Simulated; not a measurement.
# SiC: a stacking-fault curve

Aim: for SiC, slide the crystal rigidly across a (0 0 1) plane.

Method: DFT PBE, scalar-relativistic, plane waves, PAW.

3 further runs of the same task are left out: 3 set aside as unsound or not needed.

## (1) The structure to begin with

Symmetry: P6_3mc, No. 186, hexagonal system. The conventional cell has a = 3.092 Å, b = 3.092 Å, c = 5.074 Å, α = 90.00°, β = 90.00°, γ = 120.00°. Si (site symmetry 3m) has 4 C at 1.89 to 1.91 Å as nearest neighbours. C (site symmetry 3m) is surrounded by 4 Si at 1.89 to 1.91 Å.

As a file:

```xyz
8
Lattice="-3.0918 0.0000 0.0000 1.5459 -2.6775 0.0000 0.0000 0.0000 10.1480" Properties=species:S:1:pos:R:3 pbc="T T T"
Si   -1.5459   -0.8925    0.0232
Si   -1.5459   -0.8925    5.0972
Si    0.0000   -1.7850    2.5602
Si    0.0000   -1.7850    7.6342
C    -1.5459   -0.8925    1.9303
C    -1.5459   -0.8925    7.0044
C     0.0000   -1.7850    4.4674
C     0.0000   -1.7850    9.5414
```

It is built from the cell relaxed beforehand with the same method (10.50 Å³/atom).

## (2) The reference cell

The cell is repeated 2 times, 8 atoms in all. Reference values: F = -3548.6180 eV; pressure 0.04 GPa; largest force 0.003 eV/Å; gap on the mesh 2.46 eV. It was computed beforehand with the settings of the runs below.

## (3) The scan: a stacking-fault curve

The cut lies on the cell's a–b face, a (0 0 1) plane of area 8.28 Å², between layers 1.91 Å apart (Si below, C above); the cell is 10.1 Å thick. Vector c is tilted by f times 1·a − 1·b (length 5.355 Å) with the atoms' Cartesian places fixed: one unrelaxed fault per cell.

## (4) At f = 0.167

Contents of input.yaml:

```yaml
crystal:
  lattice:
    - [-3.0917664073, 0.0, 0.0]
    - [1.5458832036, -2.6775482513, 0.0]
    - [-0.7730961901, 0.4463472935, 10.1480423548]
  atoms:
    - { symbol: Si, position: [0.5156311713, 0.4843688287, 0.9060317656] }
    - { symbol: Si, position: [0.5989811713, 0.4010188287, 0.4060317656] }
    - { symbol: Si, position: [0.307322838, 0.692677162, 0.1560317656] }
    - { symbol: Si, position: [0.223972838, 0.776027162, 0.6560317656] }
    - { symbol: C, position: [0.651002162, 0.348997838, 0.0939682344] }
    - { symbol: C, position: [0.567652162, 0.432347838, 0.5939682344] }
    - { symbol: C, position: [0.2759938287, 0.7240061713, 0.3439682344] }
    - { symbol: C, position: [0.1926438287, 0.8073561713, 0.8439682344] }
basis:
  ecutwfc: 420
kpoints:
  mp_grid: { grid: [10, 10, 3] }
hamiltonian:
  xc: pbe
scf:
  occupations: { method: gaussian, width: 0.05 }
output:
  forces: true
  stress: true
  eigenvalues: true
```

Command:

```console
$ dft run input.yaml --threads 2 --pin off --max-ram 5120MiB --backend cpu --events-out ev --progress --plain --runs-dir out
```

The session goes on with these runs: f = 0.333; f = 0.500; At f = 0.667; point f = 0.833; At f = 0.083; point f = 0.250; point f = 0.417; point f = 0.583; At f = 0.750; point f = 0.917.

What does the calculation give? Wanted: largest shear traction sampled.

As calculated:

| quantity | value |
| --- | --- |
| highest fault energy sampled | 5677 mJ/m² at f = 0.667 |
| largest shear traction sampled | 47.7 GPa |

**Reading.** Of the points run, the one at f = 0.667 is highest, 5677 mJ/m². A dip at f = 0.417 (3720 mJ/m²) marks a possible metastable fault. Nothing is relaxed, so these energies are upper bounds; letting the layers move apart would lower them. The gap on the mesh stays between 0.23 and 2.46 eV.

**Sources of the measured values.**

The hexagonal space group P6₃mc covers several stackings of SiC, so each value below belongs to the polytype named.

For 6H at 292 K, polarised infrared reflectance puts the E1(TO) mode at 797.5 cm⁻¹ and the LO mode for E ⊥ c at a wavelength of 10.26 µm [2]. The TO value is a one-oscillator fit to a gray crystal, with reflectance scaled to a 97% maximum; the colour is linked to impurities that should not affect the main band [2].

For E ∥ c, A1(TO) is fitted at 787.8 cm⁻¹; its position is hard to constrain but clearly below that for E ⊥ c [2]. The corresponding A1(LO) is 966.9 cm⁻¹ with one oscillator and 968.9 cm⁻¹ with four [2]. Compiled 6H dielectric constants along c are 10.03 (static) and 6.70 (high-frequency) [3]. Their ratio, about 1.5, matches the squared LO/TO frequency ratio; this is a consistency check rather than independent support, since static constants of SiC are commonly derived from phonon frequencies by this very relation.

The four-oscillator fit adds weak features at 836.0 (broad), 883.7 and 888.5 cm⁻¹; the source suggests that impurities are connected with the strength of the folded modes [2]. A synthetic moissanite gem shows a further weak mode at 970.0 cm⁻¹ for E ⊥ c, which the source finds consistent with zone folding [2].

Hard X-ray photoemission from n-type 4H wafers, through about 10 nm of annealed SiO₂ on the Si face, gives C 1s at 282.7 eV, alike for four annealing atmospheres [6]. For the N₂-annealed sample, Si 1s lies at 1840.5 ± 0.1 eV, and Si 2s at 151.8 and 151.9 ± 0.1 eV with 6 and 4 keV photons [6]. These energies depend on the Fermi level, so splittings compare better with theory than absolute positions.

Compiled 6H bond lengths are 1.886 Å (three bonds) and 1.894 Å (along the stacking axis) [7]. Compiled cyclotron-resonance masses for 6H are 0.66 ± 0.02 (perpendicular) and 1.85 ± 0.03 m₀ (parallel) for holes, and 0.48 ± 0.02 m₀ for electrons (perpendicular) [8].

The compiled 6H indirect gap, 3.02 eV, is labelled room temperature [4] but matches the known low-temperature excitonic gap. Zero-point motion and exciton binding both place such an edge below a static quasiparticle gap.

Raman lines of a natural 6H grain from siliceous breccia include A1(LO) at 963.0 ± 0.3 cm⁻¹, below both infrared results, and E2(TO) at 762.0 and 783.0 ± 0.3 cm⁻¹ [1]. The E2 lines are unusual, lying some 5 cm⁻¹ below their customary positions.

Several compiled values are doubtful. The 4H c axis of 10.053 Å [3] is roughly 0.3% short. The 6H expansion along a, 4.3 × 10⁻⁶ /K [5], is too high for room temperature, where about 3 × 10⁻⁶ /K is usual. The 4H exciton binding energy of 35 meV [9] compares with a usual 20 meV. The 6H "optical phonon energy" of 0.104 eV [10] falls between the zone-centre TO and LO energies and represents neither.

Sources

[1] "Insight into the structural, elastic and electronic properties of a new orthorhombic 6O-SiC polytype" (2020, doi:10.1038/s41598-020-64415-4)
[2] "Optical properties of silicon carbide for astrophysical applications I. New laboratory infrared reflectance spectra and optical constants" (2008, arXiv:0803.1210)
[3] a printed reference work, on basic parameters of silicon carbide polytypes
[4] a printed reference work, on semiconductor band gaps, excitons and lattice parameters
[5] a printed reference work, on material properties of III-nitride semiconductors and SiC
[6] "Effects of nitridation on SiC/SiO$_2$ structures studied by hard X-ray photoelectron spectroscopy" (2019, arXiv:1912.06592)
[7] a printed reference work, on structural, mechanical and thermal properties of silicon carbide polytypes
[8] a printed reference work, on effective masses and transport in group IV semiconductors
[9] a printed reference work, on zinc oxide ultraviolet photodetectors and wide-gap semiconductors
[10] a printed reference work, on MESFET devices and semiconductor material properties

Timing: 12 of the runs behind this (PBE single point; inputs of 8 atoms) took 2.1 to 4.8 s of wall time each (median 3.9 s), on 2 threads of Intel Xeon 6975P-C (Granite Rapids). The hosts were shared, and the program was a development build.
